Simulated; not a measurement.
Crystal: YbSe.

```
CELL_PARAMETERS angstrom
0.00000 2.93350 2.93350
2.93350 0.00000 2.93350
2.93350 2.93350 0.00000
ATOMIC_POSITIONS crystal
Yb 0.00000 0.00000 0.00000
Se 0.50000 0.50000 0.50000
```

Base run:

* Program: an electronic-structure code
* Functional: PBEsol
* Potentials or basis: all-electron LAPW, scalar-relativistic
* Cutoff: 248 eV
* Density cutoff: 991 eV
* Basis error allowed: 0.001 eV/atom
* k mesh: 8 × 8 × 8
* Occupations: fermi-dirac, width 0.05 eV
* Spin: collinear spin, ferromagnetic start
* Starting moments: [1.0, 0.0] μB
* Hubbard terms: Yb f U = 8 eV

Its results: band gap on the k mesh 1.17 eV, indirect (least direct gap 1.90 eV); pressure -0.1 GPa; net moment 0.00 μB per cell.

Question: The run is repeated on the same cell with these changes: hubbard terms from Yb f U = 8 eV to Yb f U = 6 eV. What comes out?

Answer: Band gap on the k mesh 0.85 eV, indirect (least direct gap 1.36 eV); pressure -0.5 GPa; net moment 0.00 μB per cell.

Caveats: the magnetic state may not be the lowest; an open f shell can end in a state above the lowest; U is the effective U less J, on atomic orbitals that reach past the spheres; spin-orbit coupling is left out, which moves the levels of the heavy elements.

A k mesh can miss the band edges.

Not every run made on this cell is shown here.

Time and hardware: of two timed runs behind this (inputs of 2 atoms), the shorter took 2.7 min of wall time and the longer 3 min, on 2 threads of AMD EPYC 7R43 (Zen 3). Launch command: `dft run input.yaml --threads 2 --pin off --max-ram 6144MiB --backend cpu --events-out ev --progress --plain --runs-dir out`. The hosts were shared with other jobs. The program was a development build.
